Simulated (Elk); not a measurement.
# ZrB2 (P6/mmm) in Elk: band structure with TB-mBJ

Aim: the band structure of ZrB2 with TB-mBJ.

Everything below comes from runs of Elk 11.2.3 (patched build). Logs are shortened: lines on timing, memory, paths and dates and some standing lists are left out, and cuts for length are marked.

## 1. The crystal as given

It takes space group P6/mmm (No. 191, hexagonal). Conventional cell: a = 3.170 Å, b = 3.170 Å, c = 3.533 Å, α = 90.00°, β = 90.00°, γ = 120.00°. Zr (site symmetry 6/mmm) is surrounded by 12 B at 2.54 Å. B (site symmetry -6m2) is surrounded by 3 B at 1.83 Å.

## 2. Band structure, TB-mBJ

File elk.in:

```
tasks
  0
  21
  33
  43
  53

xctype
  100 208 12

rgkmax
  8.0

gmaxvr
  14.0

lmaxapw
  9

lmaxo
  8

nrmtscf
  1.5

nempty
  8

epsengy
  1e-05

maxscl
  80

stype
  3

swidth
  0.001837466

metagga
  .true.

plot1d
  8 80
  0.0 0.0 0.0
  0.5 0.0 0.0
  0.3333333333 0.3333333333 0.0
  0.0 0.0 0.0
  0.0 0.0 0.5
  0.5 0.0 0.5
  0.3333333333 0.3333333333 0.5
  0.0 0.0 0.5

plot3d
  0 0 0
  1 0 0
  0 1 0
  0 0 1
  16 16 18

tshift
  .false.

sppath
  './'

avec
  5.99043181506 0.00000000000 0.00000000000
  -2.99521590753 5.18786613149 0.00000000000
  0.00000000000 0.00000000000 6.67640239830

atoms
  2
  'Zr.in'
  1
  0.0000000000 0.0000000000 0.0000000000   0.000 0.000 0.000
  'B.in'
  2
  0.6666666667 0.3333333333 0.5000000000   0.000 0.000 0.000
  0.3333333333 0.6666666667 0.5000000000   0.000 0.000 0.000

ngridk
  10 10 8
```

File Zr.in:

```
 'Zr'                                       : spsymb
 'zirconium'                                : spname
  -40.0000                                  : spzn
   166291.1793                              : spmass
  0.316228E-06    2.3700    45.9575    600    : rminsp, rmt, rmaxsp, nrmt
  14                                        : nstsp
   1   0   1   2.00000  T                   : nsp, lsp, ksp, occsp, spcore
   2   0   1   2.00000  T
   2   1   1   2.00000  T
   2   1   2   4.00000  T
   3   0   1   2.00000  T
   3   1   1   2.00000  T
   3   1   2   4.00000  T
   3   2   2   4.00000  T
   3   2   3   6.00000  T
   4   0   1   2.00000  F
   4   1   1   2.00000  F
   4   1   2   4.00000  F
   4   2   2   2.00000  F
   5   0   1   2.00000  F
   1                                        : apword
    0.1500   0  F                           : apwe0, apwdm, apwve
   0                                        : nlx
   5                                        : nlorb
   0   2                                    : lorbl, lorbord
    0.1500   0  F                           : lorbe0, lorbdm, lorbve
    0.1500   1  F
   1   2                                    : lorbl, lorbord
    0.1500   0  F                           : lorbe0, lorbdm, lorbve
    0.1500   1  F
   2   2                                    : lorbl, lorbord
    0.1500   0  F                           : lorbe0, lorbdm, lorbve
    0.1500   1  F
   0   2                                    : lorbl, lorbord
    0.1500   0  F                           : lorbe0, lorbdm, lorbve
   -2.0002   0  T
   1   2                                    : lorbl, lorbord
    0.1500   0  F                           : lorbe0, lorbdm, lorbve
   -1.1708   0  T
```

File B.in:

```
 'B'                                        : spsymb
 'boron'                                    : spname
  -5.00000                                  : spzn
   19707.24742                              : spmass
  0.894427E-06    1.6400    45.4840    300    : rminsp, rmt, rmaxsp, nrmt
   3                                        : nstsp
   1   0   1   2.00000  T                   : nsp, lsp, ksp, occsp, spcore
   2   0   1   2.00000  F
   2   1   1   1.00000  F
   1                                        : apword
    0.1500   0  F                           : apwe0, apwdm, apwve
   0                                        : nlx
   2                                        : nlorb
   0   2                                    : lorbl, lorbord
    0.1500   0  F                           : lorbe0, lorbdm, lorbve
    0.1500   1  F
   1   2                                    : lorbl, lorbord
    0.1500   0  F                           : lorbe0, lorbdm, lorbve
    0.1500   1  F
```

Potentials or basis: APW+lo.

On the command line:

```
$ OMP_NUM_THREADS=4 elk
```

INFO.OUT:

```text
┌─────────────────────────┐
│ Elk code version 11.2.3 │
└─────────────────────────┘

All units are atomic (Hartree, Bohr, etc.)

┌─────────────────────────────────────────────────┐
│ Ground-state run starting from atomic densities │
└─────────────────────────────────────────────────┘

Lattice vectors :
   5.990431815       0.000000000       0.000000000
  -2.995215908       5.187866131       0.000000000
   0.000000000       0.000000000       6.676402398

Reciprocal lattice vectors :
   1.048870182      0.6055654818      -0.000000000
   0.000000000       1.211130964       0.000000000
   0.000000000      -0.000000000      0.9411034465

Unit cell volume      :    207.4862849
Brillouin zone volume :    1.195501734

Muffin-tin inner radius fraction :   0.1000000000E-01

Nuclei treated as point charges

Species : 1 (Zr)
 parameters loaded from : Zr.in
 name : zirconium
 nuclear charge    :   -40.00000000
 electronic charge :    40.00000000
 atomic mass :    166291.1793
 muffin-tin radius :    2.370000000
 number of radial points in muffin-tin :   1797
 inner part over the whole radius :   0.9986573837E-02
 number on inner part of muffin-tin    :   1183
 approximate nuclear radius :   0.8202877663E-04
 number of mesh points to nuclear radius :    428
 atomic positions (lattice), magnetic fields (Cartesian) :
  1 :   0.00000000  0.00000000  0.00000000    0.00000000  0.00000000  0.00000000

Species : 2 (B)
 parameters loaded from : B.in
 name : boron
 nuclear charge    :   -5.000000000
 electronic charge :    5.000000000
 atomic mass :    19707.24742
 muffin-tin radius :    1.640000000
 number of radial points in muffin-tin :    897
 inner part over the whole radius :   0.9975128949E-02
 number on inner part of muffin-tin    :    582
 approximate nuclear radius :   0.4534157419E-04
 number of mesh points to nuclear radius :    179
 atomic positions (lattice), magnetic fields (Cartesian) :
  1 :  -0.33333333  0.33333333  0.50000000    0.00000000  0.00000000  0.00000000
  2 :   0.33333333 -0.33333333  0.50000000    0.00000000  0.00000000  0.00000000

Total number of atoms per unit cell :    3
Total muffin-tin volume :    92.71443525
 ratio of muffin-tin to unit cell volume :   0.4468460905

Spin treatment :
 spin-unpolarised

Number of Bravais lattice symmetries :   24
Number of crystal symmetries         :   24
Crystal has inversion symmetry
Real symmetric eigensolver will be used

k-point grid :     10    10     8
k-point offset :    0.000000000       0.000000000       0.000000000
k-point set is reduced with full crystal symmetry group
[... 73 lines left out ...]
 electron entropic           :    -0.20920230340762E-03
 total energy                :     -3523.1045222341
[... 11 lines left out ...]
 valence                     :    18.00000000
 interstitial                :    3.866948202
 muffin-tins (core leakage)
  species : 1 (Zr)
   atom 1                    :    38.39934550     (  0.2785081325E-05)
  species : 2 (B)
   atom 1                    :    3.866853149     (  0.1164606790E-03)
   atom 2                    :    3.866853149     (  0.1164606790E-03)
 total in muffin-tins        :    46.13305180
 total calculated charge     :    49.99970228
 total charge                :    50.00000000
 error                       :   0.2977227076E-03

Tran-Blaha '09 constant c :    1.193863099

┌─────────────────┐
│ Loop number : 2 │
└─────────────────┘

Energies :
 Fermi                       :    -0.90651400048091E-01
 sum of occupied eigenvalues :     -2261.1310255671
 electron kinetic            :      3823.3409250797
 core electron kinetic       :      3734.4941322907
 Coulomb                     :     -7395.5981773228
 Coulomb potential           :     -5792.9901710328
 nuclear-nuclear             :     -446.65227816025
 electron-nuclear            :     -8112.6213976233
 Madelung                    :     -4499.1030918064
 xc potential                :     -291.48177961403
 exchange                    :      0.0000000000000
 correlation                 :      0.0000000000000
 electron entropic           :    -0.20858259732046E-03
 total energy                :     -3572.2574608258
[... 11 lines left out ...]
 valence                     :    18.00000000
 interstitial                :    3.890786334
 muffin-tins (core leakage)
  species : 1 (Zr)
   atom 1                    :    38.36558740     (  0.2859875174E-05)
  species : 2 (B)
   atom 1                    :    3.871813132     (  0.1169589771E-03)
   atom 2                    :    3.871813132     (  0.1169589771E-03)
 total in muffin-tins        :    46.10921367
 total calculated charge     :    49.99970178
 total charge                :    50.00000000
 error                       :   0.2982176483E-03

Tran-Blaha '09 constant c :    1.192268060

RMS change in Kohn-Sham potential (target) :    284.6837485     (   1000000.000    )
Absolute change in total energy (target)   :    49.15293859     (  0.1000000000E-05)

[... 41 loops left out; their totals and residuals stand in TOTENERGY.OUT and RMSDVS.OUT ...]

┌──────────────────┐
│ Loop number : 44 │
└──────────────────┘

Energies :
 Fermi                       :     0.45773000648924
 sum of occupied eigenvalues :     -2153.9667607023
 electron kinetic            :      3770.1516655382
 core electron kinetic       :      3696.4013963366
 Coulomb                     :     -7296.4897251997
 Coulomb potential           :     -5757.5432008064
 nuclear-nuclear             :     -446.65227816025
 electron-nuclear            :     -7950.2185688876
 Madelung                    :     -4417.7181247965
 xc potential                :     -166.57522543408
 exchange                    :      0.0000000000000
 correlation                 :      0.0000000000000
 electron entropic           :    -0.10781883589923E-03
 total energy                :     -3526.3381674803
[... 11 lines left out ...]
 valence                     :    18.00000000
 interstitial                :    5.171799968
 muffin-tins (core leakage)
  species : 1 (Zr)
   atom 1                    :    37.58423354     (  0.1359189446E-04)
  species : 2 (B)
   atom 1                    :    3.621983246     (  0.1772557508E-03)
   atom 2                    :    3.621983246     (  0.1772557508E-03)
 total in muffin-tins        :    44.82820003
 total calculated charge     :    49.99959116
 total charge                :    50.00000000
 error                       :   0.4088423991E-03

Tran-Blaha '09 constant c :    1.079931954

RMS change in Kohn-Sham potential (target) :   0.7880260630E-02 (   1000000.000    )
Absolute change in total energy (target)   :   0.4433777576E-06 (  0.1000000000E-05)

Convergence targets achieved

┌──────────────────┐
│ Loop number : 45 │
└──────────────────┘

Energies :
 Fermi                       :     0.45773000602465
 sum of occupied eigenvalues :     -2153.9667607349
 electron kinetic            :      3770.1516652660
 core electron kinetic       :      3696.4013960983
 Coulomb                     :     -7296.4897251467
 Coulomb potential           :     -5757.5432007629
 nuclear-nuclear             :     -446.65227816025
 electron-nuclear            :     -7950.2185688246
 Madelung                    :     -4417.7181247652
 xc potential                :     -166.57522523798
 exchange                    :      0.0000000000000
 correlation                 :      0.0000000000000
 electron entropic           :    -0.10781883636218E-03
 total energy                :     -3526.3381676995
[... 11 lines left out ...]
 valence                     :    18.00000000
 interstitial                :    5.171799969
 muffin-tins (core leakage)
  species : 1 (Zr)
   atom 1                    :    37.58423354     (  0.1359189616E-04)
  species : 2 (B)
   atom 1                    :    3.621983246     (  0.1772557507E-03)
   atom 2                    :    3.621983246     (  0.1772557507E-03)
 total in muffin-tins        :    44.82820003
 total calculated charge     :    49.99959116
 total charge                :    50.00000000
 error                       :   0.4088424007E-03

Tran-Blaha '09 constant c :    1.079931954

┌──────────────────────────────┐
│ Self-consistent loop stopped │
└──────────────────────────────┘

Warning : core states of species 2 leak from the muffin-tin :   0.1772557507E-03

Wrote STATE.OUT
```

Wall time 3.5 min (4 threads of Intel Xeon Platinum 8488C (Sapphire Rapids), shared host); peak memory 0.35 GiB.

Results:

```yaml
Band_gap_along_the_path: none (metal or under the smearing width)
Density_of_states_at_the_Fermi_level: 0.35 states/eV per cell
```

Levels at the corners of the path, in eV from the Fermi level:
```tsv
point	band 5	band 6	band 7	band 8	band 9	band 10	band 11	band 12	band 13	band 14
Γ	-12.79	-2.67	-2.67	-2.41	-2.17	3.35	3.35	4.19	4.19	5.26
M	-8.95	-8.61	-3.80	-3.07	-2.54	2.25	2.54	4.87	4.97	6.91
K	-7.86	-7.86	-6.82	-2.36	-2.36	1.65	1.65	3.17	8.77	8.77
Γ	-12.79	-2.67	-2.67	-2.41	-2.17	3.35	3.35	4.19	4.19	5.26
A	-10.83	-6.75	-1.03	-1.03	0.40	0.40	0.80	0.80	1.92	5.56
L	-10.02	-7.04	-4.63	-3.97	-1.79	3.76	4.41	5.21	6.17	6.42
H	-8.83	-8.83	-4.89	-2.51	-2.51	4.07	5.98	5.98	6.66	6.66
A	-10.83	-6.75	-1.03	-1.03	0.40	0.40	0.80	0.80	1.92	5.56
```

Caveat: this is a model potential without an energy functional, so only levels have meaning; some core charge leaks from the spheres.
